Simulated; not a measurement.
A crystal relaxed with r2SCAN+rVV10 has space group P4/nmm:1 (No. 129) and a = 3.903 Å, c = 8.946 Å.

```
atom  site       x       y       z
  Xx    2b  0.0000  0.0000  0.5000
  Bi    2c  0.0000  0.5000  0.8598
  Se    2c  0.5000  0.0000  0.6736
   O    2a  0.5000  0.5000  0.0000
```

The r2SCAN gap is indirect, 0.61 eV (M–Γ (0.65 of the way from M) to Z), below the direct gap of 0.72 eV at Z. A second conduction valley, at Γ, lies only 16 meV higher, so their order isn't settled. The HSE06 gap is indirect, 1.18 eV (M–Γ (0.65 of the way from M) to Γ), below the direct gap of 1.34 eV at Z. A second conduction valley, at Z, lies only 9 meV higher, so their order isn't settled. Meshes: r2SCAN 6×6×4, HSE06 4×4×2.

**Question.** Which element is Xx?
A. Ag
B. Cu
C. Au
D. Li

**Answer.** B. Xx is Cu: CuBiSeO (P4/nmm) from a database structure. Around Cu lie 4 Se at 2.49 Å; around Bi lie 4 O at 2.32 Å and 4 Se at 3.22 Å; around Se lie 4 Cu at 2.49 Å and 4 Bi at 3.22 Å; around O lie 4 Bi at 2.32 Å.

The values are computed, spin-unpolarised, and not measurements.

Spin-orbit coupling is left out; in compounds of Pb, Bi, Tl or Hg it can lower a gap by up to about 1 eV, split its edges or invert the bands.

Where an edge lies off the special points, it is a point of the mesh or the k point where a search put PBE's edge or least direct gap, reused for the other functionals, whose own edges may lie a little apart.

The meshes of the hybrids are coarse, so their gaps aren't converged to the digits shown.

Run times: 7 timed runs behind this (inputs of 8 atoms) took 7.2 s to 1.8 min of wall time each (median 48 s), on 4 threads of Arm Neoverse V1. Of these: PBE band structure, 11 s; r2SCAN single point, 14 s; r2SCAN+rVV10 relaxation, 85 s; HSE06 single point, 1.8 min. The times give a sense of scale, and aren't a controlled comparison. The hosts were shared, and the program was a development build.
